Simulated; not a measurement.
YbS:

```
CELL_PARAMETERS angstrom
0.00000 2.83850 2.83850
2.83850 0.00000 2.83850
2.83850 2.83850 0.00000
ATOMIC_POSITIONS crystal
Yb 0.50000 0.50000 0.50000
S 0.00000 0.00000 0.00000
```

| Item | Value |
| --- | --- |
| Program | unnamed code |
| Task | relaxation of cell and atoms |
| Functional | PBE |
| Dispersion | D4 |
| Potentials or basis | built-in PAW |
| Cutoff | 420 eV (not typed: the program's choice for these potentials) |
| k mesh | 8 × 8 × 8 |
| Occupations | fermi-dirac, width 0.05 eV |
| Spin | collinear spin, ferromagnetic start |
| Starting moments | [1.0, 0.0] μB |

At the start: volume 22.87 Å³/atom.

How do energy, volume and symmetry change on relaxing?

It ends after 7 steps and the volume is 20.84 Å³/atom (-8.9 %); space group Fm-3m (No. 225, to 0.05 Å); moment 0.00 μB per cell.

The path:
| step | energy change (eV) | largest force (eV/Å) | volume (Å³) |
| --- | --- | --- | --- |
| 1 | 0.0000 | 0.0000 | 45.74 |
| 2 | -0.0531 | 0.0000 | 39.86 |
| 3 | -0.0707 | 0.0000 | 42.00 |
| 4 | -0.0712 | 0.0000 | 41.72 |
| 5 | -0.0705 | 0.0000 | 41.72 |
| 6 | -0.0705 | 0.0000 | 41.69 |
| 7 | -0.0705 | 0.0000 | 41.69 |

Final structure:
```
CELL_PARAMETERS angstrom
0.00000 2.75201 2.75201
2.75201 0.00000 2.75201
2.75201 2.75201 0.00000
ATOMIC_POSITIONS crystal
Yb 0.50000 0.50000 0.50000
S 0.00000 0.00000 0.00000
```

Caveat: the plane-wave basis is chosen anew once the cell has moved, so the energies of steps on either side of that aren't comparable; without U or exact exchange the f levels are misplaced, which can shift volumes; pairwise dispersion overbinds metals, which lowers pressure and volume; the starting moments weren't kept.

Timing: the PBE+D4 cell relaxation behind this (2 atoms in its input) took 15 s of wall time on 2 threads of Intel Xeon Platinum 8488C (Sapphire Rapids), with a peak memory of 0.4 GiB. The command was `dft run input.yaml --threads 2 --pin off --max-ram 5632MiB --backend cpu --events-out ev --progress --plain --runs-dir out`. The host was shared, so the time is rough. The program was a development build.
